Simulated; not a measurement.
# MnSiNi: one candidate structure, part 2 of 2

Aim: relax MnSiNi from this start, structure listed in a database for this formula (P6_3/mmc, No. 194), and see where it ends.

DFT PBEsol, scalar-relativistic, plane waves, PAW. The steps go on from the part before.

### Step 4. Relaxing cell and atoms

The input, input.yaml:

```yaml
crystal:
  lattice:
    - [4.0027032451, 0.0, 0.0]
    - [-2.0013516226, 3.4664426941, 0.0]
    - [0.0, 0.0, 4.7739620789]
  atoms:
    - { symbol: Mn, position: [0.6666666667, 0.3333333333, 0.75], spin: 1.84 }
    - { symbol: Mn, position: [0.3333333333, 0.6666666667, 0.25], spin: 1.84 }
    - { symbol: Si, position: [0.3333333333, 0.6666666667, 0.75] }
    - { symbol: Si, position: [0.6666666667, 0.3333333333, 0.25] }
    - { symbol: Ni, position: [0.0, 0.0, 0.5], spin: 0.17 }
    - { symbol: Ni, position: [0.0, 0.0, 0.0], spin: 0.17 }
basis:
  ecutwfc: 420
kpoints:
  mp_grid: { grid: [12, 12, 8] }
hamiltonian:
  xc: pbesol
scf:
  occupations: { method: gaussian, width: 0.1 }
output:
  forces: true
  stress: true
  eigenvalues: true
  populations: true
magnetization:
  spin_polarized: true
relax:
  adjacent_minimum: "off"
  f_tol: 0.01
  max_steps: 80
  cell: { stress_tol: 0.05 }
```

The run is started by

```bash
> dft run input.yaml --threads 1 --pin off --max-ram 2560MiB --backend cpu --events-out ev --progress --plain --runs-dir out
```

Log (excerpt; [...] marks lines left out):

```text
Warning: RAYON_NUM_THREADS=1 ignored (pool sized by the plan → 1); use --threads N
[...]
Pseudopotentials: kind: paw
Pseudopotential: Mn, paw, valence charge 15, recommended cutoff 420 eV (normal), Mn.paw
Pseudopotential: Si, paw, valence charge 4, recommended cutoff 420 eV (normal), Si.paw
Pseudopotential: Ni, paw, valence charge 18, recommended cutoff 420 eV (normal), Ni.paw
Functional definition: PBEsol
[...]
Crystal: 6 atoms, lattice volume = 66.239 Å³
Basis set: ecut = 420 eV, 1323 PW (Γ), exchange–correlation on 54×54×64 points (8 copies of the dense FFT grid, shifted against one another)
Bands: 47, of which v1, the nominal top of the filled ones, is band 37 counted from 1 (36 counted from 0)
Symmetry: 24 space group operations
Space group: P63/mmc (ITA 194), of the structure as read, at distance tolerance 4.0e-5 Å
[...]
  cell:  # Å, volume = 66.3352 Å³
    - [4.004122943857866, 2.887773175897273e-11, 0.0]
    - [-2.002061471953942, 3.4676721892426046, 0.0]
    - [0.0, 0.0, 4.777477417250797]
  atoms:
    - { symbol: Mn, position: [0.6666666666666667, 0.3333333333333333, 0.75] }
    - { symbol: Mn, position: [0.3333333333333333, 0.6666666666666666, 0.25] }
    - { symbol: Si, position: [0.3333333333333333, 0.6666666666666666, 0.75] }
    - { symbol: Si, position: [0.6666666666666667, 0.3333333333333333, 0.25] }
    - { symbol: Ni, position: [7.901537879103701e-36, -3.4724538136006715e-36, 0.5] }
    - { symbol: Ni, position: [5.586568670061179e-36, -8.10239223162788e-36, 5.25291412103557e-38] }
--- Löwdin populations: 6 sites ---
  site symbol       q [e]    m [muB]
     0     Mn     14.7252     1.9071
     1     Mn     14.7252     1.9071
     2     Si      4.3494    -0.1212
     3     Si      4.3494    -0.1212
     4     Ni     17.5235     0.1715
     5     Ni     17.5235     0.1715
  spilling = 0.010861 (of n_electrons = 74.000000)
```

Wall time 3.4 min (1 thread of Arm Neoverse V2, shared host); peak memory 0.7 GiB.

The steps of the relaxation:

| step | energy from step 1 (eV/cell) | largest force component (eV/Å) | pressure (GPa) | volume (Å³) |
| --- | --- | --- | --- | --- |
| 1 | 0.0000 | 0.0000 | 0.27 | 66.24 |
| 2 | 0.0000 | 0.0000 | 0.13 | 66.29 |
| 3 | -0.0001 | 0.0000 | 0.00 | 66.34 |
| 4 | -0.0001 | 0.0000 | 0.00 | 66.34 |

Step 1 is the start. Step 4 repeats the geometry before it on a plane-wave basis chosen anew for that cell, so its energy need not be comparable with the rows above.

|  | before | after | change |
| --- | --- | --- | --- |
| a (Å) | 4.003 | 4.004 | 0.0 % |
| b (Å) | 4.003 | 4.004 | 0.0 % |
| c (Å) | 4.774 | 4.777 | +0.1 % |
| volume (Å³/atom) | 11.04 | 11.06 | +0.1 % |
| shortest distance (Å) | 2.311 | 2.312 | 0.0 % |
| space group (0.01 Å) | P6_3/mmc | P6_3/mmc | same |

Forces and stress were held to the start's 24 operations: a distortion of lower symmetry was not tested.

Per atom:

| atom | moment in the atom's sphere (μB) | Löwdin electrons |
| --- | --- | --- |
| Mn1 | 1.72 | 14.73 |
| Mn2 | 1.72 | 14.73 |
| Si3 | -0.04 | 4.35 |
| Si4 | -0.04 | 4.35 |
| Ni5 | 0.18 | 17.52 |
| Ni6 | 0.18 | 17.52 |

The Löwdin counts miss 0.80 of the 74 electrons, which the atomic orbitals do not span, so they are no charges.

### Step 5. Changed: starting moments, dr2_threshold 1.0e-08, spin_polarized left out

The input, input.yaml:

```yaml
crystal:
  lattice:
    - [4.0041229439, 0.0, 0.0]
    - [-2.002061472, 3.4676721892, 0.0]
    - [0.0, 0.0, 4.7774774173]
  atoms:
    - { symbol: Mn, position: [0.6666666667, 0.3333333333, 0.75] }
    - { symbol: Mn, position: [0.3333333333, 0.6666666667, 0.25] }
    - { symbol: Si, position: [0.3333333333, 0.6666666667, 0.75] }
    - { symbol: Si, position: [0.6666666667, 0.3333333333, 0.25] }
    - { symbol: Ni, position: [0.0, 0.0, 0.5] }
    - { symbol: Ni, position: [0.0, 0.0, 0.0] }
basis:
  ecutwfc: 420
kpoints:
  mp_grid: { grid: [12, 12, 8] }
hamiltonian:
  xc: pbesol
scf:
  occupations: { method: gaussian, width: 0.1 }
  convergence: { dr2_threshold: 1.0e-08 }
output:
  forces: true
  eigenvalues: true
  stress: true
```

The run is started by

```bash
> dft run input.yaml --threads 1 --pin off --max-ram 2560MiB --backend cpu --events-out ev --progress --plain --runs-dir out
```

Log (excerpt; [...] marks lines left out):

```text
Warning: output.stress: scf.convergence.dr2_threshold = 1e-8 eV is looser than the 6e-10 eV advised for a printed stress (1e-10 eV for each atom of the cell: 6). What an SCF threshold leaves in a stress goes as its square root, and in the free energy as the threshold itself, and one [...]
Warning: RAYON_NUM_THREADS=1 ignored (pool sized by the plan → 1); use --threads N
[...]
[... 5 set-up lines as earlier in the session ...]
[...]
Crystal: 6 atoms, lattice volume = 66.335 Å³
Basis set: ecut = 420 eV, 1323 PW (Γ), exchange–correlation on 54×54×64 points (8 copies of the dense FFT grid, shifted against one another)
Bands: 45, of which v1, the nominal top of the filled ones, is band 37 counted from 1 (36 counted from 0)
[... 1 set-up line as earlier in the session ...]
[...]
k-points: 95 of 1152
[...]
SCF iter   1: F=—  HF=-20592.093574 eV  |F-HF|=—  |Δ(HF+E_count)|=         —  Δρ=2.66e-2  dr2=2.51e-1  ethr=1.77e-3  ⟨swp⟩=6.0  Hψ=15801  notcnv=0  defer=1
[...]
SCF iter   8: F=-20592.055997 eV  HF=-20592.055997 eV  |F-HF|=1.76e-9  |Δ(HF+E_count)|=   2.84e-8  Δρ=4.17e-6  dr2=4.42e-9  ethr=1.35e-11  ⟨swp⟩=9.4  Hψ=18527  notcnv=0
[...]
SCF converged after 8 iterations
Free energy (F): -20592.055997 eV
[...]
E sigma→0 (E₀):  -20592.039118 eV
Entropy (-TS):   -0.033758 eV (-5.626 meV/atom)
Fermi energy:    17.173388 eV
[...]
--- Forces (eV/Å), atoms counted from 1 ---
  atom   1  Mn    -0.00000000    -0.00000000     0.00000000
  atom   2  Mn     0.00000000     0.00000000    -0.00000000
  atom   3  Si    -0.00000000    -0.00000000     0.00000000
  atom   4  Si     0.00000000     0.00000000    -0.00000000
  atom   5  Ni    -0.00000000     0.00000000    -0.00000000
  atom   6  Ni    -0.00000000     0.00000000     0.00000000
[...]
--- Stress (GPa, compression-positive) ---
       -7.007426       0.000000      -0.000000
       -0.000000      -7.007426       0.000000
       -0.000000       0.000000      -3.480224
  P = ⅓ Tr σ = -5.8317 GPa (-58.317 kbar)
--- Band table (eV; the first three rows and the last of 95) ---
[...]
```

It took 17 s on 1 thread of Arm Neoverse V2, shared host; peak memory 0.48 GiB.

| run | ending | energy change | pressure (GPa) | gap (eV) | abs. moment (μB) | force (eV/Å) | cycles | time |
| --- | --- | --- | --- | --- | --- | --- | --- | --- |
| step 4 | converged | 0 | 0.0 | 0.00 | 4.35 | 0.00 | - | 3.4 min |
| variant | converged | +31.5 meV/atom | -5.8 | 0.00 | 0.00 | 0.00 | 8 | 17 s |

Changing the spin polarisation and convergence setting moves the energy by +31.5 meV/atom, and the pressure goes from 0.0 to -5.8 GPa and the absolute moment goes from 4.35 to 0.00 μB. The runs ended in different states; step 4 is the lower.

### Step 6. Results

What follows sums up all 2 parts. Changes of volume or cell count from the first structure of part 1.

Formation energies count from the elements, computed with the same settings in runs not shown here.

| quantity | value |
| --- | --- |
| cell | a = 4.004 Å, b = 4.004 Å, c = 4.777 Å, α = 90.00°, β = 90.00°, γ = 120.00° |
| space group | P6_3/mmc (No. 194) |
| volume | 11.06 Å³/atom |
| gap on the mesh | none (metal) |
| formation energy from the elements | -0.276 eV/atom |
| largest moment | 1.72 μB |

What this shows: The space group stayed P6_3/mmc, and from the first guess the volume went from 11.51 to 11.06 Å³/atom. With -0.28 eV/atom it lies under the elements, which doesn't yet make it stable against other compounds of them.
